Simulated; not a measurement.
A run of the program:

The input input:

```
crystal:
  lattice:
    - [3.9076674072, 0.0, 0.0]
    - [-1.9538337036, 3.3841392442, 0.0]
    - [0.0, 0.0, 5.34241448]
  atoms:
    - { symbol: Pt, position: [0.3333333333, 0.6666666667, 0.99248566] }
    - { symbol: Te, position: [0.0, 0.0, 0.25261467] }
    - { symbol: Se, position: [0.6666666667, 0.3333333333, 0.75489867] }
hamiltonian:
  xc: hse06
  pseudopotentials: { kind: paw }
kpoints:
  mp_grid: { grid: [6, 6, 4] }
  band_path:
    path:
      - [[0.0, 0.0, 0.0], [0.5, 0.0, 0.0], [0.3333333333, 0.3333333333, 0.0], [0.0, 0.0, 0.0], [0.0, 0.0, 0.5], [0.5, 0.0, 0.5], [0.3333333333, 0.3333333333, 0.5], [0.0, 0.0, 0.5]]
      - [[0.5, 0.0, 0.5], [0.5, 0.0, 0.0]]
      - [[0.3333333333, 0.3333333333, 0.0], [0.3333333333, 0.3333333333, 0.5]]
    npoints: 4
scf:
  occupations: { method: fermi_dirac, width: 0.05 }
  n_extra_bands: 7
output:
  forces: true
  stress: true
  eigenvalues: true
  fatbands: false
```

Hardware: 1 × NVIDIA H100 80GB HBM3 with 2 threads of AMD EPYC 7R13 Processor (Zen 3), on a shared host.

Task: How long does it take, and how much memory?

Result: Run time: 78 s on 1 × NVIDIA H100 80GB HBM3 with 2 threads of AMD EPYC 7R13 Processor (Zen 3), with other jobs on the host, peak memory 3.3 GiB. Counts: scf iterations 29, plane waves 1397, k points 24, bands 32.
